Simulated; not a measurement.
## AlNi$_{3}$: a faulty run and its cure

Someone meant to compute AlNi$_{3}$ with r2SCAN, plane waves and PAW and wrote this input.

```yaml
crystal:
  lattice:
    - [0.0, 2.8018887551, 2.8018887551]
    - [2.8018887551, 0.0, 2.8018887551]
    - [2.8018887551, 2.8018887551, 0.0]
  atoms:
    - { symbol: Al, position: [0.5, 0.5, 0.5] }
    - { symbol: Ni, position: [0.25, 0.25, 0.25] }
    - { symbol: Ni, position: [0.0, 0.0, 0.0] }
    - { symbol: Ni, position: [0.75, 0.75, 0.75] }
basis:
  ecutwfc: 500
kpoints:
  mp_grid: { grid: [14, 14, 14] }
hamiltonian:
  xc: r2scan
  hubbard: { sites: [{ species: Al, l: f, u_eff: 4.0 }] }
scf:
  occupations: { method: gaussian, width: 0.1 }
output:
  forces: true
  stress: true
  eigenvalues: true
```

Command:

```bash
dft run input.yaml --threads 1 --pin off --max-ram 2560MiB --backend cpu --events-out ev --progress --plain --runs-dir out
```

The program printed:

```text
Error: inconsistent input (hamiltonian.hubbard.sites[].l, hamiltonian.hubbard.sites[].shell): the file of Al doesn't list 4f, and it can't be added: PBE doesn't bind the shell 4f of the free atom, whose level lies at +1.02 eV. Type an atom or ion with it (hamiltonian.pseudopotentials.projection_atoms), take another file or name another shell
```

Task: Why did this happen?

Result: The fault is a Hubbard U on a shell that the atom lacks. The term needs an orbital to project on. The cure is the entry removed.

Mended input, as a difference (which also takes the starting moments of the reference run):

```diff
 crystal:
   atoms:
-    - { symbol: Ni, position: [0.0, 0.0, 0.0] }
+    - { symbol: Ni, position: [0.0, 0.0, 0.0], spin: 0.13 }
 hamiltonian:
-  hubbard: { sites: [{ species: Al, l: f, u_eff: 4.0 }] }
+magnetization:
+  spin_polarized: true
```

The mended run converges, with a pressure of -0.01 GPa, no gap.

The mended run took 8.2 min on 1 thread of Intel(R) Xeon(R) Processor @ 2.50GHz (Skylake/Cascade Lake), on a shared host, peak memory 0.74 GiB.